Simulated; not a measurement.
Input of a run:

run.py

```python
import json

import ase.io
import numpy as np

import dft as az

atoms = ase.io.read("MgCd3.xyz")

calculation = (
    az.Crystal.from_ase(atoms)
    .calculation()
    .kpoints(7, 7, 7)
    .functional("lda")
    .pseudopotentials(kind="nc", accuracy="standard")
    .occupations(method="gaussian", width=0.15)
    .relax(force_tolerance=0.01, max_steps=40, cell=True, stress_tolerance=0.05)
    .forces()
    .stress()
)
outcome = calculation.run(threads=2, events_out="events.jsonl")

report = outcome.report
for line in open("events.jsonl"):
    event = json.loads(line)
    if event["event"] == "scf_iter":
        d = event["data"]
        print(f"SCF {d['iter']:3d}  HF = {d['harris_foulkes_ev']:.6f} eV  dr2 = {d['dr2_ev']:.2e} eV")
    elif event["event"] in ("relax_step", "md_step"):
        d = event["data"]
        print(f"{event['event']} {d['step']:3d}  E = {d['lagrangian_ev']:.6f} eV")
np.set_printoptions(precision=5, suppress=True, linewidth=110)
print("converged:", report["converged"], "after", report["n_iterations"], "iterations")
print(f"free energy {report['free_energy_ev']:.6f} eV, Fermi level {report['fermi_energy_ev']:.4f} eV")
for key in ("band_edges_ev", "magnetization_mub", "site_moments_mub", "site_moments_nc_mub", "forces_ev_ang",
                "stress_gpa"):
    if report.get(key) is not None:
        print(key, np.array(report[key]), sep="\n")
```

Contents of MgCd3.xyz:

```xyz
4
Lattice="0.0000000000 3.5403250000 3.5403250000 3.5403250000 0.0000000000 3.5403250000 3.5403250000 3.5403250000 0.0000000000" Properties=species:S:1:pos:R:3 pbc="T T T"
Cd     5.3104875000      5.3104875000      5.3104875000
Cd     1.7701625000      1.7701625000      1.7701625000
Cd     0.0000000000      0.0000000000      0.0000000000
Mg     3.5403250000      3.5403250000      3.5403250000
```

Potentials or basis: PseudoDojo standard.

The run is started by

```sh
$ python run.py
```

Question: What does it give for the space group after relaxing (to 0.05 Å)?

Answer: Fm-3m (No. 225).

Question: Predict the relaxed volume.

Answer: 19.91 Å³/atom.

Question: Predict the relaxed cell.

Answer: a = 4.830 Å, b = 4.830 Å, c = 4.830 Å, α = 60.00°, β = 60.00°, γ = 60.00°.

Step by step:
| step | energy change (eV) | largest force (eV/Å) | volume (Å³) |
| --- | --- | --- | --- |
| 1 | 0.0000 | 0.0000 | 88.75 |
| 2 | -0.1560 | 0.0000 | 78.72 |
| 3 | -0.1577 | 0.0000 | 80.01 |
| 4 | -0.1580 | 0.0000 | 79.77 |
| 5 | -0.1561 | 0.0000 | 79.77 |
| 6 | -0.1562 | 0.0000 | 79.66 |
| 7 | -0.1562 | 0.0000 | 79.66 |

Timing: the LDA cell relaxation behind this (4 atoms in its input) took 45 s (wall time) on 2 threads of Arm Neoverse V1. The host was shared, and the program was a development build.
